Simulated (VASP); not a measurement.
Wanted: the native input for a VASP 6.6.1 run.

- Task: single point
- Functional: PBE
- Potentials or basis: VASP PAW PBE potentials, release 64 (Cs_sv_GW, Br_GW)
- Cutoff: 450 eV
- k mesh: 3 × 3 × 3
- Occupations: gaussian, width 0.02 eV
- Spin: no spin polarisation
- Further INCAR settings: ALGO = Normal; EDIFF = 1e-06; NBANDS = 15

The structure of CsBr lies in POSCAR:

```
CsBr
1.0
    0.0000000000      3.6610350593      3.6610350593
    3.6610350593      0.0000000000      3.6610350593
    3.6610350593      3.6610350593      0.0000000000
Cs Br
1 1
Direct
    0.0000000000      0.0000000000      0.0000000000
    0.5000000000      0.5000000000      0.5000000000
```

The cell comes from a database or a generator and needn't be the stable form of this composition.

One way to write it, as run:

INCAR

```
SYSTEM = CsBr
PREC = Accurate
ENCUT = 450
EDIFF = 1E-6
ISMEAR = 0
SIGMA = 0.02
LREAL = .FALSE.
LASPH = .TRUE.
NELM = 80
ALGO = Normal
ISIF = 2
LWAVE = .FALSE.
LCHARG = .FALSE.
GGA = PE
NBANDS = 15
```

KPOINTS

```
Automatic mesh
0
G
  3 3 3
  0 0 0
```

Potentials or basis: VASP PAW PBE potentials, release 64 (Cs_sv_GW, Br_GW).

Run with:

```bash
$ cat potpaw_PBE.64/Cs_sv_GW/POTCAR potpaw_PBE.64/Br_GW/POTCAR > POTCAR
$ mpirun -np 1 vasp_std > vasp.out
```

It gave:

```json
{
  "Pressure": "0.3 GPa",
  "Band gap on the k mesh": "4.33 eV, direct"
}
```

Caveat: the k mesh is coarse (spacing up to 0.50 Å⁻¹), so the values aren't converged; spin-orbit coupling is left out, which moves the levels of the heavy elements.

It took 9.2 s on 1 thread of Intel(R) Xeon(R) Platinum 8488C (Sapphire Rapids) (shared host), peak memory 0.2 GiB.
